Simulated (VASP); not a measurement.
The system is ScGa3.

```
Ga Sc
1.0
     4.09500    0.00000    0.00000
     0.00000    4.09500    0.00000
     0.00000    0.00000    4.09500
Ga Sc
3 1
Direct
  0.50000 0.50000 0.00000
  0.50000 0.00000 0.50000
  0.00000 0.50000 0.50000
  0.00000 0.00000 0.00000
```

Base run:

* Program: VASP 6.6.1
* Functional: revTPSS
* Potentials or basis: VASP PAW PBE potentials, release 64 (Ga_d, Sc_sv)
* Cutoff: 520 eV
* k mesh: 7 × 7 × 7
* Occupations: fermi-dirac, width 0.05 eV
* Spin: no spin polarisation

Its results: pressure -3.1 GPa.

After a change of settings the same cell gave: pressure 1.3 GPa. Which change was it?
A. functional from revTPSS to PBE; occupations from fermi-dirac, width 0.05 eV to gaussian, width 0.012 eV
B. functional from revTPSS to MS2; further incar settings from ALGO = Normal; EDIFF = 1e-06; NBANDS = 33 to ALGO = Normal; EDIFF = 1e-06
C. functional from revTPSS to TPSS

A.

Caveats: the PAW data sets were made with another functional, which shifts forces and pressure a little (some runs).

Wall times with 4 atoms in the input: PBE single point, 25 s; revTPSS band structure, 3 min; MS2 band structure, 3.3 min; TPSS band structure, 4.8 min. They ran on one MPI rank of Intel Xeon 6975P-C (Granite Rapids). This isn't a like-for-like benchmark. The hosts were shared with other jobs, which can slow a run.
